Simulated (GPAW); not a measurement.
Runs of GPAW 26.7.0 on MoS2. The structure is trigonal, space group P-3m1 (No. 164). The conventional cell has a = 3.227 Å, b = 3.227 Å, c = 6.312 Å, α = 90.00°, β = 90.00°, γ = 120.00°. Mo (site symmetry -3m) has 6 S at 2.42 Å as nearest neighbours. S (site symmetry 3m) has 3 Mo at 2.42 Å as nearest neighbours. Measurements of this composition are mostly on another form, of space group No. 194.

```csv
task,level,potentials or basis,cell,optimizer,fmax,max steps,target pressure,convergence,gap on the mesh (eV),pressure (GPa),relaxed volume (Å³/atom),largest force (eV/Å)
relaxation of cell and atoms,PBEsol+D3(BJ),"PAW data sets generated in the run's folder for this functional, pw",relaxed to -2 GPa,LBFGS,0.05 eV/Å,100,-2 GPa,density=1e-05 forces=0.0001,none,-2.0,-,0.01
band structure,RPBE,"the program's PAW data sets (release 1.2.1) made for this functional, pw",as given,-,-,-,-,-,-,3.8,-,0.39
band structure,revPBE,"the program's PAW data sets (release 1.2.1) made for this functional, pw",as given,-,-,-,-,-,-,3.0,-,0.36
relaxation of cell and atoms,RPBE,"the program's PAW data sets (release 1.2.1) made for this functional, pw",relaxed,BFGS,0.02 eV/Å,100,-,density=1e-05 forces=0.0001,none,0.0,(b),0.01
relaxation of cell and atoms,BLYP+D3(BJ),"PAW data sets generated in the run's folder for this functional, pw",relaxed,LBFGS,0.02 eV/Å,40,-,density=1e-05 forces=0.0001,none,0.0,16.86,0.01
relaxation of cell and atoms,revPBE+D4,"the program's PAW data sets (release 1.2.1) made for this functional, pw",relaxed,LBFGS,0.02 eV/Å,40,-,density=1e-05 forces=0.0001,none,0.1,(a),0.01
```

Alike in all rows: no spin polarisation; k mesh 9 × 9 × 4; cutoff (eV) 600; smearing fermi-dirac 0.05 eV.

**Question.** Estimate the missing entries.

**Answer.** (a) 16.32; (b) 23.75.

Caveats: the real-space grid changes only in steps as the cell moves (some runs); this functional lacks dispersion, which binds the layers, so the pressure and a relaxed spacing across them are unreliable (some runs); the volume moved by over 15 % at a fixed basis, so the end points are rough (some runs); this functional lacks dispersion, which binds the layers, so the pressure and a relaxed spacing across them are unreliable, and here the layers came unbound (some runs).

A k mesh can miss the band edges, and the runs leave out spin-orbit coupling on Mo.

A gap of «none» marks a metal or a gap under the smearing width.

Runs at the PBE level aren't shown here.

Wall time of the runs with 3 atoms in the input: revPBE band structure, 91 s; RPBE band structure, 91 s; BLYP+D3(BJ) cell relaxation, 5.6 min; PBEsol+D3(BJ) cell relaxation, 7.9 min; RPBE cell relaxation, 8.1 min; revPBE+D4 cell relaxation, 11 min. They ran on one thread of Arm Neoverse V1 or Arm Neoverse V2. Each time covers all that its run computed. The hosts were shared with other jobs, which can slow a run.
